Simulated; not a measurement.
Runs of the program on PdPt. The structure is trigonal, space group R-3m (No. 166). Conventional cell: a = 2.767 Å, b = 2.767 Å, c = 13.681 Å, α = 90.00°, β = 90.00°, γ = 120.00°. Around Pt (site symmetry -3m) lie 6 Pt at 2.77 Å and 6 Pd at 2.78 Å. Pd (site symmetry -3m) has 6 Pd at 2.77 Å and 6 Pt at 2.78 Å as nearest neighbours. The cell comes from a database or a generator and needn't be the stable form of this composition.

```csv
task,level,spin,cell,k mesh,cutoff (eV),points for each segment of the path,gap on the mesh (eV),pressure (GPa),relaxed volume (Å³/atom)
single point,PBEsol0,off,as given,6 × 6 × 6,420,-,none,-10.6,-
single point,r2SCAN50,off,as given,6 × 6 × 6,500,-,none,(b),-
relaxation of cell and atoms,B3LYP,off,relaxed,6 × 6 × 6,420,-,none,0.0,15.78
single point,r2SCANh,off,as given,6 × 6 × 6,500,-,none,-3.7,-
relaxation of cell and atoms,PBEsol0,off,relaxed,6 × 6 × 6,420,-,none,0.0,14.44
single point,HSE06,"SOC, no magnetisation",as given,5 × 5 × 5,420,-,none,-0.2,-
relaxation of cell and atoms,HSE06,off,relaxed,6 × 6 × 6,420,-,none,0.0,14.87
band structure,HSEsol,off,as given,6 × 6 × 6,420,4,none,-9.9,-
single point,r2SCAN0,off,as given,6 × 6 × 6,500,-,none,(c),-
single point,PBE0,"SOC, no magnetisation",as given,5 × 5 × 5,420,-,none,-0.1,-
band structure,HSE03,off,as given,6 × 6 × 6,420,4,none,(a),-
single point,B3LYP,off,as given,6 × 6 × 6,420,-,none,8.7,-
```

Alike in all rows: potentials or basis built-in PAW; smearing fermi-dirac 0.05 eV; the mesh is coarse, so values aren't converged.

**Question.** Fill in the values left out.

**Answer.** (a) -3.0; (b) -10.0; (c) -6.5.

Caveats: all runs use coarse meshes; the PAW data sets come from PBE, with cores solved anew for the run's functional, which leaves a small shift of forces and pressure; the thresholds are loose for stress (some runs); the plane-wave basis is chosen anew once the cell has moved, so the energies of steps on either side of that aren't comparable (some runs); spin-orbit coupling is left out, which moves the levels of the heavy elements (some runs).

A k mesh can miss the band edges, and rows without SOC leave out spin-orbit coupling on Pd, Pt.

A gap of «none» marks a metal or a gap under the smearing width.

Cost: 12 timed runs behind this (inputs of 2 atoms) needed 16 s to 3.4 min of wall time each (median 66 s), on 2 threads of AMD EPYC 7R13 (Zen 3) or Arm Neoverse V1, plus one NVIDIA H100 GPU for 9 of the runs. Among them: PBEsol0 single point, 16 s on one NVIDIA H100 GPU, with 2 threads; r2SCAN0 single point, 49 s on 2 threads; r2SCAN50 single point, 60 s on one NVIDIA H100 GPU, with 2 threads; HSE03 band structure, 77 s on one NVIDIA H100 GPU, with 2 threads; HSE06 cell relaxation, 1.8 min on one NVIDIA H100 GPU, with 2 threads; HSEsol band structure, 3.4 min on 2 threads. Each time covers all that its run computed. The hosts were shared, and the program was a development build.
